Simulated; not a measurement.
# Hf3N4: rigid cleavage

Computed with DFT PBEsol, scalar-relativistic, plane waves, PAW. Cutoff 420 eV, Γ-centred 9×9×2 k-points, Gaussian smearing of 0.05 eV. Spin–orbit coupling is left out, which matters for the heavy elements here. No spin polarisation. Energies are free energies at this smearing, counted from the undisturbed cell; pressure is positive in compression.

The undisturbed cell (relaxed at this level; it needn't be the usual structure):

```
Hf N
1.0
    -3.38455    0.00000    0.00000
    -1.69227   -2.93110    0.00000
    -1.69227   -0.97703   16.63105
Hf N
6 8
Direct
  0.38886 0.38886 0.58342
  0.88886 0.88886 0.08342
  0.11114 0.11114 0.41658
  0.61114 0.61114 0.91658
  0.00000 0.00000 0.75000
  0.50000 0.50000 0.25000
  0.18916 0.18916 0.18251
  0.68916 0.68916 0.68251
  0.06619 0.06619 0.55143
  0.56619 0.56619 0.05143
  0.43381 0.43381 0.44857
  0.93381 0.93381 0.94857
  0.31084 0.31084 0.81749
  0.81084 0.81084 0.31749
```

The cut lies on the cell's a–b face, a (0 0 1) plane (indices in the standard cell, whose axes needn't be the Cartesian ones shown) of area 9.92 Å², between layers 1.71 Å apart. Vector c is lengthened by d along the normal with the atoms' Cartesian places fixed: one unrelaxed cut a cell.

```csv
d (Å),energy (J/m²),traction dE/dd (GPa),gap on the mesh (eV)
-0.30,1.37,-117.9,1.14
-0.15,0.26,-39.0,1.09
0.00,0.00,0.0,1.04
0.25,0.34,20.7,1.04
0.50,0.85,19.1,1.16
0.75,1.26,13.3,1.31
1.00,1.53,8.7,1.41
1.50,1.82,3.7,1.49
2.00,1.95,1.5,1.53
3.00,2.02,0.2,1.56
4.50,2.03,0.0,1.56
6.00,2.03,0.0,1.57
```

Cost: 12 runs of about 25 core-minutes in all, on Intel Xeon Processor @ 2.50GHz (Skylake/Cascade Lake) (shared hosts).